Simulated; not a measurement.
## Convergence test, Sn

Level of theory: DFT PBEsol, scalar-relativistic, plane waves, PAW.

```
CELL_PARAMETERS angstrom
-1.59075 1.59075 2.91565
1.59075 -1.59075 2.91565
1.59075 1.59075 -2.91565
ATOMIC_POSITIONS crystal
Sn 0.00000 0.00000 0.00000
```

* Γ-centred k-mesh: 18×18×18
* occupation rule: Gaussian smearing, 0.1 eV
* spin treatment: unpolarised
* valence charge of the PAW sets: Sn 14

The atoms stay fixed while the plane-wave cutoff is varied. ΔE is the energy extrapolated to zero smearing, less that of the reference run (850 eV). The cell isn't necessarily relaxed at this level. Pressure is positive in compression and holds a correction for the finite cutoff (Pulay stress).

Times are rough; the reference took 21 s on 1 thread of Intel(R) Xeon(R) Platinum 8259CL CPU @ 2.50GHz (Skylake/Cascade Lake) (shared host), peak memory 0.74 GiB.

(1) One run gave ΔE = 2.70 meV/atom and P = -4.10 GPa. Which plane-wave cutoff did it use, of 150, 200, 250, 300, 350, 380, 420, 460, 520, 600, 700?

Answers

(1) 350 eV. All runs:

| cutoff (eV) | ΔE (meV/atom) | P (GPa) | plane waves at Γ | wall time (s) |
| --- | --- | --- | --- | --- |
| 150 | 39746 | -5.51 | 129 | 3.9 |
| 200 | 4958 | -3.22 | 203 | 4.3 |
| 250 | 506 | -3.50 | 263 | 5 |
| 300 | 34.3 | -4.07 | 349 | 10 |
| 350 | 2.70 | -4.10 | 429 | 7.3 |
| 380 | 1.66 | -4.10 | 501 | 7.8 |
| 420 | 0.92 | -4.11 | 581 | 11 |
| 460 | 0.40 | -4.11 | 671 | 9.6 |
| 520 | 0.18 | -4.11 | 771 | 15 |
| 600 | 0.08 | -4.11 | 999 | 13 |
| 700 | 0.01 | -4.11 | 1233 | 16 |
| 850 | 0.00 | -4.11 | 1677 | 21 |

This form isn't the element's structure at ambient conditions.